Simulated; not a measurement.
**What is wrong with this input? (Na₃Hg)**

The input below was meant for crystalline Na₃Hg, with PBE, plane waves and PAW.

```yaml
crystal:
  lattice:
    - [2.6879189201, 1.5518707121, 4.4008642451]
    - [-2.6879189201, 1.5518707121, 4.4008642451]
    - [0.0, -3.1037414242, 4.4008642451]
  atoms:
    - { symbol: Na, position: [0.5, 0.5, 0.5] }
    - { symbol: Na, position: [0.25036558, 0.25036558, 0.25036558] }
    - { symbol: Na, position: [0.74963442, 0.74963442, 0.74963442] }
    - { symbol: Hg, position: [0.0, 0.0, 0.0] }
basis:
  ecutwfc: 420
kpoints:
  mp_grid: { grid: [9, 9, 9] }
hamiltonian:
  xc: pbe
scf:
  occupations: { method: gaussian, width: 0.1 }
output:
  forces: true
  stress: true
  eigenvalues: true
  force: true
```

From the log:

```text
Error: YAML parse error: error: line 23 column 3: unknown field `force`, expected one of write_density, write_potential, write_potential_components, volumetric_format, write_bands, fatbands, populations, hubbard, elf, band_densities, bader, dos, optics, efg, charged_corrections, wannier …
  --> <input>:23:3
   |
21 |   stress: true
22 |   eigenvalues: true
23 |   force: true
   |   ^ unknown field `force`, expected one of write_density, write_potential, write_potential_components, volumetric_format, write_bands, fatbands, populations, hubbard, elf, band_densities, bader, dos, optics, efg, charged_corrections, wannier, polarization, topological_invariants, transmission …
24 | checkpoint: { write: ck, compress: false, write_wavefunctions: fals…
   |
```

Question: What is the cause?
A. A cutoff far under the potentials' need
B. A key that the program doesn't know
C. Starting moments far too small
D. A charge on a gapped cell under fixed occupations
E. Two atoms' positions swapped

Answer: B. The parser takes only the keys that it knows. The cure is the key removed, its setting being given under the right name.

The change to the input:

```diff
 output:
-  force: true
```

The mended run converges, with a largest force of 0.006 eV/Å, a pressure of 0.76 GPa.